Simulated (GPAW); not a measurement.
The system is TaRu.

```
Ta Ru
1.0
     3.05300    0.00000    0.00000
     0.00000    3.05300    0.00000
     0.00000    0.00000    3.38900
Ta Ru
1 1
Direct
  0.50000 0.50000 0.50000
  0.00000 0.00000 0.00000
```

```yaml
Program: GPAW 26.7.0
Task: single point
Functional: PBEsol
Potentials_or_basis: PAW data sets generated in the run's folder for this functional
Cutoff: 600 eV
Basis: pw
k_mesh: 9 × 9 × 8
Occupations: fermi-dirac, width 0.05 eV
Spin: no spin polarisation
```

On this cell: pressure -5.0 GPa; largest force under 0.003 eV/Å; band gap on the k mesh none (metal or under the smearing width).

The same run follows on a disturbed copy (atoms moved at random, drawn with an rms of 0.05 Å):

```
CELL_PARAMETERS angstrom
3.05300 0.00000 0.00000
0.00000 3.05300 0.00000
0.00000 0.00000 3.38900
ATOMIC_POSITIONS crystal
Ta 0.50184 0.50885 0.48468
Ru 0.00102 0.99335 0.99641
```

Task: What does the disturbed cell give?

Result: The energy (extrapolated to zero smearing) moves by +4.6 meV/atom; pressure -4.7 GPa; largest force 0.305 eV/Å; band gap on the k mesh none (metal or under the smearing width).

Forces on the atoms (eV/Å):
```
Ta  -0.012 -0.236  0.193
Ru   0.013  0.236 -0.193
```

Stress tensor (GPa, compression positive):
```
-4.90  0.01  0.00
 0.01 -5.06 -0.04
 0.00 -0.04 -4.06
```

Time and hardware: of two timed runs behind this (PBEsol single point; inputs of 2 atoms), the shorter took 39 s of wall time and the longer 2.6 min, on one thread of Arm Neoverse V2. The hosts were shared, so the times are rough.
